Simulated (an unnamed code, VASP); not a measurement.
# One calculation of ScAl, two programs

The input POSCAR:

```
ScAl
1.0
    3.3703489700      0.0000000000      0.0000000000
    0.0000000000      3.3703489700      0.0000000000
    0.0000000000      0.0000000000      3.3703489700
Sc Al
1 1
Direct
    1.6852000000      1.6852000000      1.6852000000
    0.0000000000      0.0000000000      0.0000000000
```

Contents of INCAR.step1:

```
SYSTEM = ScAl
PREC = Accurate
ENCUT = 520
ISMEAR = 0
SIGMA = 0.1
LREAL = .False.
LASPH = .True.
NELM = 60
NBANDS = 14
GGA = PE
ALGO = Normal
EDIFF = 1E-4
LWAVE = .True.
LCHARG = .False.
```

The input INCAR.step2:

```
SYSTEM = ScAl
PREC = Accurate
ENCUT = 520
EDIFF = 1E-7
ISMEAR = 0
SIGMA = 0.1
LREAL = .False.
LASPH = .True.
NELM = 60
ALGO = Normal
ISIF = 2
LWAVE = .False.
LCHARG = .False.
METAGGA = R2SCAN
LMIXTAU = .True.
NBANDS = 14
ISTART = 1
```

File KPOINTS:

```
regular mesh
0
Gamma
  6 6 6
  0 0 0
```

Input for the unnamed code:

```yaml
crystal:
  lattice:
    - [3.37034897, 0.0, 0.0]
    - [0.0, 3.37034897, 0.0]
    - [0.0, 0.0, 3.37034897]
  atoms:
    - { symbol: Sc, position: [1.6852, 1.6852, 1.6852] }
    - { symbol: Al, position: [0.0, 0.0, 0.0] }
basis:
  ecutwfc: 500
kpoints:
  mp_grid: { grid: [6, 6, 6] }
hamiltonian:
  xc: r2scan
scf:
  occupations: { method: gaussian, width: 0.1 }
  max_iter: 53
output:
  forces: true
  stress: true
  eigenvalues: true
```

Alike in both runs: task single point; functional r2SCAN; k mesh 6 × 6 × 6; occupations gaussian, width 0.1 eV; no spin polarisation.

|  | VASP | unnamed code |
| --- | --- | --- |
| version | VASP 6.6.1 | unnamed code |
| potentials or method | VASP PAW PBE potentials, release 64 (Sc_sv, Al) | scalar-relativistic, plane waves, PAW |
| plane-wave cutoff (eV) | 520 | 500 |
| valence electrons in the cell | 14 | 14 |

VASP gave:

- gap on the k mesh at the Fermi level (eV): 0.73
- least direct gap on the mesh (eV): 1.10
- rms of the force components (eV/Å): 8.377

Q: What did the unnamed code give for the same quantities?

A: gap on the k mesh at the Fermi level (eV): 0.72; least direct gap on the mesh (eV): 1.10; rms of the force components (eV/Å): 8.218.

Atom by atom the forces differ by 0.159 eV/Å (rms over components).

Caveats: the PAW data sets were made with another functional, which shifts forces and pressure a little (VASP). r2SCAN opens gaps a little over a GGA but as a rule still falls short of measured ones. A k mesh can miss the band edges.

How long it took:

- unnamed code: 9.9 s of wall time on 1 thread of an Intel Xeon at 2.5 GHz (Skylake/Cascade Lake), started by `dft run input.yaml --threads 1 --pin off --max-ram 2560MiB --backend cpu --events-out ev --progress --plain --runs-dir out`.

Each run was timed once on a shared host, so it is rough. A run may also have computed things that aren't shown. The unnamed code was a development build. These times show the scale of the cost.
